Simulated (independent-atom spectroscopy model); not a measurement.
# Data sheet for Y₂Zr₂O₇ from an independent-atom model

Density 5.255 g/cm³ (from a DFT-relaxed cell); formula mass 472 g/mol; mass fractions Y 37.7 %, Zr 38.6 %, O 23.7 %.

**Electron-excited X-ray lines.** Simulated for a thin foil from relativistic binary-encounter-Bethe cross sections with tabulated yields, Coster-Kronig feeding and branching; no absorption or detector response. Only a fixed set of main lines is modelled (Kα, Kβ; from Sc Lℓ, Lη, Lα, Lβ1-4,6,15, Lγ1-3; from Gd Mα and Mβ, which are rough), and Siegbahn partners within 80 eV are merged at their weighted mean. Lines under 0.5 % are left out.

Conditions: 300 keV beam, spectrum up to 40 keV.

```
energy (keV)  assignment  relative intensity
       0.525     O Kα1,2               100.0
       1.686        Y Lℓ                 2.3
       1.762        Y Lη                0.86
       1.792       Zr Lℓ                 2.3
       1.876       Zr Lη                0.81
       1.922     Y Lα1,2                58.8
       1.996       Y Lβ1                25.1
       2.042    Zr Lα1,2                60.0
       2.068     Y Lβ3,4                 3.7
       2.124      Zr Lβ1                24.8
       2.196    Zr Lβ3,4                 4.0
       2.219   Zr Lβ2,15                0.73
       2.347     Y Lγ2,3                0.51
       2.503    Zr Lγ2,3                0.58
      14.933     Y Kα1,2                35.8
      15.691      Zr Kα2                11.6
      15.775      Zr Kα1                22.2
      16.734     Y Kβ1,3                 5.8
      17.013       Y Kβ2                0.79
      17.662    Zr Kβ1,3                 5.5
      17.969      Zr Kβ2                0.79
```

**Photoelectron survey.** Peak areas are calculated for a homogeneous solid (computed cross sections, dipole angular factors, TPP-2M paths, tabulated binding energies of the elements, no chemical shifts). The TPP-2M gap parameter is set to 0, which shortens the paths if the solid is an insulator. At this photon energy non-dipole terms are ignored and TPP-2M is extrapolated. Listed are full shells bound by more than 14 eV, with kinetic energy above 150 eV and area above 1 % of the strongest (a doublet is listed only if both partners pass the cuts on binding and kinetic energy, and then whole if its stronger partner passes 1 %); Auger lines and the 2s levels of N, O and F are left out, and shallow levels are bands in real solids.

Conditions: photon energy 9251.7 eV, 90° between source and analyser.

```
binding energy (eV)  assignment  relative intensity
               23.1     Y 4p3/2                 1.8
               24.4     Y 4p1/2                 1.0
               27.1    Zr 4p3/2                 2.2
               28.5    Zr 4p1/2                 1.2
               43.8        Y 4s                 3.2
               50.6       Zr 4s                 3.7
              155.8     Y 3d5/2                 1.3
              157.7     Y 3d3/2                0.94
              178.8    Zr 3d5/2                 1.6
              181.1    Zr 3d3/2                 1.2
              298.8     Y 3p3/2                13.8
              310.6     Y 3p1/2                 7.8
              329.8    Zr 3p3/2                15.8
              343.5    Zr 3p1/2                 8.9
              392.0        Y 3s                20.2
              430.3       Zr 3s                21.9
              532.0        O 1s                17.3
             2080.0     Y 2p3/2                78.3
             2156.0     Y 2p1/2                43.8
             2223.0    Zr 2p3/2                87.3
             2307.0    Zr 2p1/2                48.8
             2373.0        Y 2s                95.4
             2532.0       Zr 2s               100.0
```
